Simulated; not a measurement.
# YZn: what changed settings do

The reference input for the program (plane-wave DFT with PAW):

```yaml
crystal:
  lattice:
    - [0.0, 2.962987, 2.962987]
    - [2.962987, 0.0, 2.962987]
    - [2.962987, 2.962987, 0.0]
  atoms:
    - { symbol: "Y", position: [0.0, 0.0, 0.0] }
    - { symbol: Zn, position: [0.5, 0.5, 0.5] }
basis:
  ecutwfc: 420
kpoints:
  mp_grid: { grid: [8, 8, 8] }
hamiltonian:
  xc: pbe
scf:
  occupations: { method: gaussian, width: 0.1 }
output:
  forces: true
  stress: true
  eigenvalues: true
```

Command:

```bash
dft run input.yaml --threads 1 --pin off --max-ram 1331MiB --backend cpu --events-out ev --progress --plain --runs-dir out
```

The run converges in 6 SCF iterations on 29 irreducible k-points: pressure -0.18 GPa, no gap.

The inputs are trials, many of them unsound on purpose. Their numbers show the effect of the settings and aren't properties of the material. Each trial's input is given as a difference from the reference's; energies are extrapolated to zero smearing where there is one, and pressure is positive in compression. Charged cells sit in a uniform background, and their pressures hang on that convention.

Trial 1:

```diff
+total_charge: 0.1
 basis:
-  ecutwfc: 420
+  ecutwfc: "8 Ha"
 scf:
-  occupations: { method: gaussian, width: 0.1 }
+  occupations: { method: tetrahedron_uncorrected }
+  mixing: { ndim: 1 }
+  initial_density: { chi_scale: 0, normalization: atom }
+  max_iter: 78
```

The run converges in 23 SCF iterations on 29 irreducible k-points: pressure 1.99 GPa (with the neutralising background of the charged cell) (unreliable at so low a cutoff), no gap. It warns that the printed bands weren't solved further after the SCF; that the cutoff lies under the recommended one, 420 eV for these potentials.

Trial 2:

```diff
 crystal:
   atoms:
-    - { symbol: "Y", position: [0.0, 0.0, 0.0] }
+    - { symbol: "Y", position: [0.0, 0.0, 0.0], spin: -5.0 }
 basis:
-  ecutwfc: 420
+  ecutwfc: "23 Ha"
 kpoints:
-  mp_grid: { grid: [8, 8, 8] }
+  mp_grid: { kspacing: 0.75 }
 scf:
+  lower_state_search: "off"
+  convergence: { dr2_threshold: "1e-13 eV" }
 output:
+  populations: true
+magnetization:
+  spin_polarized: true
```

The run converges in 26 SCF iterations on 4 irreducible k-points: energy 108 meV per atom below the reference, pressure -0.14 GPa, no gap, cell moment 0.00 μB. It warns that the starting moments were lost.

Trial 3:

```diff
 scf:
-  occupations: { method: gaussian, width: 0.1 }
+  occupations: { method: fermi_dirac, width: 0.014 }
+  n_extra_bands: 30
```

The run converges in 6 SCF iterations on 29 irreducible k-points: energy 0.06 meV per atom below the reference, pressure -0.17 GPa, no gap.

Trial 4 (volume scaled):

```diff
 crystal:
   lattice:
-    - [0.0, 2.962987, 2.962987]
-    - [2.962987, 0.0, 2.962987]
-    - [2.962987, 2.962987, 0.0]
+    - [0.0, 2.6932482833, 2.6932482833]
+    - [2.6932482833, 0.0, 2.6932482833]
+    - [2.6932482833, 2.6932482833, 0.0]
   atoms:
-    - { symbol: "Y", position: [0.0, 0.0, 0.0] }
+    - { symbol: "Y", position: [0.0, 0.0, 0.0], spin: 0.5 }
 basis:
-  ecutwfc: 420
+  ecutwfc: "18 Ha"
 kpoints:
-  mp_grid: { grid: [8, 8, 8] }
+  mp_grid: { grid: [4, 4, 4] }
 hamiltonian:
-  xc: pbe
+  xc: r2scan
 scf:
+  lower_state_search: standard
 output:
+  populations: true
+magnetization:
+  spin_polarized: true
```

The run converges in 15 SCF iterations on 8 irreducible k-points: pressure 26.65 GPa, no gap, cell moment 0.00 μB. It warns that the cutoff lies under the recommended one, 500 eV for these potentials; that the count of filled bands differs between k-points; that the starting moments were lost; that the state wasn't tested for a lower one.

Trial 5:

```diff
 hamiltonian:
-  xc: pbe
+  xc: hse
+  dispersion: none
 scf:
+  n_extra_bands: 12
+  max_iter: 80
+  convergence: { dr2_threshold: "1e-11 eV" }
```

The program refuses the input:

```text
Error: YAML parse error: error: line 14 column 7: hamiltonian.xc: unknown variant `hse`, expected one of `lda`, `lda-pw`, `pw92`, `pbe`, `pbesol`, `rpbe`, `revpbe`, `blyp`, `pbe0`, `revpbe0`, `b3lyp`, `b3lyp5`, `hse06`, `wpbeh`, `hiss`, `lc_wpbe`, `cam_b3lyp`, `hf`, `r2scan` …
```

Next try, with these keys changed back:

```diff
 hamiltonian:
-  xc: hse
+  xc: pbe
```

The run converges in 9 SCF iterations on 29 irreducible k-points: pressure -0.18 GPa, no gap.

Trial 6:

```diff
 kpoints:
-  mp_grid: { grid: [8, 8, 8] }
+  mp_grid: { grid: [2, 2, 2], shift: [0.25, 0.25, 0.25] }
 scf:
+  mixing: { algorithm: msr1 }
+  initial_density: { chi_scale: 0, normalization: atom }
+  max_iter: 60
```

The run converges in 7 SCF iterations on 4 irreducible k-points: energy 71.1 meV per atom below the reference, pressure -0.49 GPa, no gap. It warns that the mesh lowers the symmetry.

Trial 7:

```diff
+total_charge: 12
 basis:
+  ecutrho_ratio: 12
 scf:
+  n_extra_bands: 5
+  max_iter: 61
```

The run converges in 43 SCF iterations on 29 irreducible k-points: pressure -44.98 GPa (with the neutralising background of the charged cell), no gap.

Trial 8 (strained):

```diff
 crystal:
   lattice:
-    - [0.0, 2.962987, 2.962987]
-    - [2.962987, 0.0, 2.962987]
-    - [2.962987, 2.962987, 0.0]
+    - [0.004277028, 2.951855472, 2.974229005]
+    - [2.9411382782, 0.0141642957, 2.9643417374]
+    - [2.9580241223, 2.9588540484, -0.0027215484]
 basis:
+  ecutrho_ratio: 8
 kpoints:
-  mp_grid: { grid: [8, 8, 8] }
+  mp_grid: { grid: [4, 4, 4] }
 hamiltonian:
-  xc: pbe
+  xc: pbesol
 scf:
-  occupations: { method: gaussian, width: 0.1 }
+  occupations: { method: cold, width: 0.066 }
+  mixing: { ndim: 2, preconditioner: none }
+  max_iter: 77
 output:
+  dos: { method: smearing }
```

The run converges in 7 SCF iterations on 36 irreducible k-points: pressure -2.17 GPa, no gap.

Wall times with 2 atoms in the input, where recorded: PBE single point (7 runs), 1.4 to 12 s each; PBEsol single point, 5.8 s; r2SCAN single point, 11 s. They ran on one thread (processor not recorded). This isn't a like-for-like benchmark. The program was a development build.
